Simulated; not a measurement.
# Structure relaxation of RhI3

The calculation used an electronic-structure code, DFT PBE, scalar-relativistic, plane waves, PAW. Cutoff 420 eV, Γ-centred k mesh, Gaussian smearing, no spin polarisation in the final step.

This is the end of a relaxation of cell and atoms.

```
CELL_PARAMETERS angstrom
3.45986 -5.99217 0.00000
3.45986 5.99217 0.00000
-2.00713 0.00000 7.30277
ATOMIC_POSITIONS crystal
Rh 0.83329 0.16671 0.00000
Rh 0.16671 0.83329 0.00000
I 0.91815 0.55976 0.20628
I 0.08185 0.44024 0.79372
I 0.44024 0.08185 0.79372
I 0.55976 0.91815 0.20628
I 0.20176 0.20176 0.20631
I 0.79824 0.79824 0.79369
```

Formation energies are uncorrected and refer to the elements' standard structures at the same level.

(1) What space group does it have?

(2) How far does it lie from the elements in energy?

(3) Is it a metal?

Results:

(1) C2/m (No. 12). Conventional cell: a = 6.920 Å, b = 11.984 Å, c = 7.574 Å, β = 105.4°. Rh has 6 I at 2.69 Å; I on Wyckoff site j (4 atoms of the primitive cell) is coordinated by 2 Rh at 2.69 Å; around I on Wyckoff site i (2 atoms of the primitive cell) lie 2 Rh at 2.69 Å.

(2) -0.284 eV/atom.

(3) No, the gap on the 6×6×4 mesh is 1.11 eV.

The final run used a 6×6×4 mesh on its 8-atom cell and 0.02 eV smearing. No dispersion correction is applied, so the spacing between layers, chains or molecules is poorly fixed, and with it the volume and density. Spin–orbit coupling is left out.

Cost: 3 runs of about 17 core-minutes in all, on Intel Xeon Platinum 8488C (Sapphire Rapids) (shared hosts).